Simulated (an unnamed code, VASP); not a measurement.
## One calculation of CuO (Tenorite), two programs

INCAR

```
SYSTEM = CuO
PREC = Accurate
ENCUT = 520
EDIFF = 1E-6
ISMEAR = -1
SIGMA = 0.05
LREAL = .FALSE.
LASPH = .TRUE.
NELM = 60
ALGO = Normal
ISIF = 2
LWAVE = .FALSE.
LCHARG = .FALSE.
GGA = PS
NBANDS = 25
```

KPOINTS

```
Automatic mesh
0
G
  10 10 5
  0 0 0
```

Contents of POSCAR:

```
CuO
1.0
    2.3129616560     -1.6902431073      0.0000000000
    2.3129616560      1.6902431073      0.0000000000
   -0.8489238166      0.0000000000      4.9910572484
Cu O
2 2
Direct
    0.4968000000      0.0032000000      0.5000000000
    0.0032000000      0.4968000000      0.0000000000
    0.4056000000      0.5714000000      0.7537000000
    0.5714000000      0.4056000000      0.2537000000
```

The input input.yaml:

```yaml
crystal:
  lattice:
    - [2.312961656, -1.6902431073, 0.0]
    - [2.312961656, 1.6902431073, 0.0]
    - [-0.8489238166, 0.0, 4.9910572484]
  atoms:
    - { symbol: Cu, position: [0.4968, 0.0032, 0.5] }
    - { symbol: Cu, position: [0.0032, 0.4968, 0.0] }
    - { symbol: O, position: [0.4056, 0.5714, 0.7537] }
    - { symbol: O, position: [0.5714, 0.4056, 0.2537] }
kpoints:
  mp_grid: { grid: [10, 10, 5] }
scf:
  occupations: { method: fermi_dirac, width: 0.05 }
hamiltonian:
  xc: pbesol
  pseudopotentials: { kind: all_electron, lapw: { basis_error: 0.002 } }
output:
  forces: true
  stress: true
  eigenvalues: true
```

Change from the starting cell: volume scaled by 0.96.

Alike in both runs: task single point; functional PBEsol; k mesh 10 × 10 × 5; occupations fermi-dirac, width 0.05 eV; no spin polarisation.

```csv
,VASP,unnamed code
version,VASP 6.6.1,unnamed code
potentials or method,"VASP PAW PBE potentials, release 64 (Cu, O)","all-electron LAPW, scalar-relativistic"
plane-wave cutoff (eV),520,see its input
```

The unnamed code gave:

```
gap on the k mesh at the Fermi level (eV)       : none
pressure (GPa)                                  : 5.0
largest component of the traceless stress (GPa) : 2.27
rms of the force components (eV/Å)              : 0.474
```

Problem. Estimate VASP's values.

Solution. gap on the k mesh at the Fermi level (eV): none; pressure (GPa): 5.9; largest component of the traceless stress (GPa): 2.34; rms of the force components (eV/Å): 0.485.

Atom by atom the forces differ by 0.022 eV/Å (rms over components). A gap of «none» marks a metal or a gap that the smearing closes. The unnamed code ran all-electron here, so the differences hold the error of VASP's frozen core and of both bases.

Caveats: the run has no spin polarisation; semilocal functionals often make such compounds metallic where correlation or magnetic order opens a gap, which also shifts bond lengths; the PAW data sets were made with another functional, which shifts forces and pressure a little (VASP).

Cost of the runs:

|  | VASP | unnamed code |
| --- | --- | --- |
| wall time | not given | 103 s |
| run on | 1 core | 2 threads |
| processor | AMD EPYC 9R45 (Zen 5) | AMD EPYC 7R43 (Zen 3) |
| launch command | `mpirun -np 1 vasp_std > vasp.out` | `dft run input.yaml --threads 2 --pin off --max-ram 6144MiB --backend cpu --events-out ev --progress --plain --runs-dir out` |

Each run was timed once on a host shared with other jobs, which can slow it. A time includes anything else that the run computed. The unnamed code was a development build. These times show the scale of the cost.
